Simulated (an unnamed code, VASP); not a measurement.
**CsCl in VASP and in the unnamed code**

INCAR

```
SYSTEM = CsCl
PREC = Accurate
ENCUT = 520
EDIFF = 1E-6
ISMEAR = 0
SIGMA = 0.05
LREAL = .False.
LASPH = .True.
NELM = 100
ALGO = Normal
ISIF = 2
LWAVE = .False.
LCHARG = .False.
GGA = PE
NBANDS = 15
```

Contents of KPOINTS:

```
Automatic mesh
0
Gamma
  6 6 6
  0 0 0
```

File POSCAR:

```
CsCl
1.0
    4.0199250000      0.0000000000      0.0000000000
    0.0000000000      4.0199250000      0.0000000000
    0.0000000000      0.0000000000      4.2260750000
Cs Cl
1 1
Direct
    0.0000000000      0.0000000000      0.0000000000
    0.5000000000      0.5000000000      0.5000000000
```

Input for the unnamed code:

```yaml
crystal:
  lattice:
    - [4.019925, 0.0, 0.0]
    - [0.0, 4.019925, 0.0]
    - [0.0, 0.0, 4.226075]
  atoms:
    - { symbol: Cs, position: [0.0, 0.0, 0.0] }
    - { symbol: Cl, position: [0.5, 0.5, 0.5] }
basis:
  ecutwfc: 420
kpoints:
  mp_grid: { grid: [6, 6, 6] }
hamiltonian:
  xc: pbe
scf:
  occupations: { method: gaussian, width: 0.05 }
output:
  forces: true
  stress: true
  eigenvalues: true
  write_density: true
  write_potential: true
  elf: true
  volumetric_format: npy
```

Change from the starting cell: strain -0.025 along x and y, +0.025 along z, atoms carried along.

Alike in both runs: task single point; functional PBE; k mesh 6 × 6 × 6; occupations gaussian, width 0.05 eV; no spin polarisation.

```csv
,VASP,unnamed code
version,VASP 6.6.1,unnamed code
potentials or method,"VASP PAW PBE potentials, release 64 (Cs_sv, Cl)","scalar-relativistic, plane waves, PAW"
plane-wave cutoff (eV),520,420
valence electrons in the cell,16,16
```

The unnamed code gave:

```
gap on the k mesh at the Fermi level (eV)       : 5.18
least direct gap on the mesh (eV)               : 5.18
pressure (GPa)                                  : 1.5
largest component of the traceless stress (GPa) : 0.96
```

Problem. What did VASP give for the same quantities?

Solution. gap on the k mesh at the Fermi level (eV): 5.17; least direct gap on the mesh (eV): 5.17; pressure (GPa): 1.6; largest component of the traceless stress (GPa): 0.96.

Caveats: spin-orbit coupling is left out, which moves the levels of the heavy elements. A k mesh can miss the band edges.

How long it took:

- unnamed code: 3 s of wall time on 1 thread of an Arm Neoverse V1, started by `dft run input.yaml --threads 1 --pin off --max-ram 2560MiB --backend cpu --events-out ev --progress --plain --runs-dir out`.

Each time is that of a single run on a host shared with other jobs, which can slow it. A run may also have computed things that aren't shown. The unnamed code was a development build. These times show the scale of the cost.
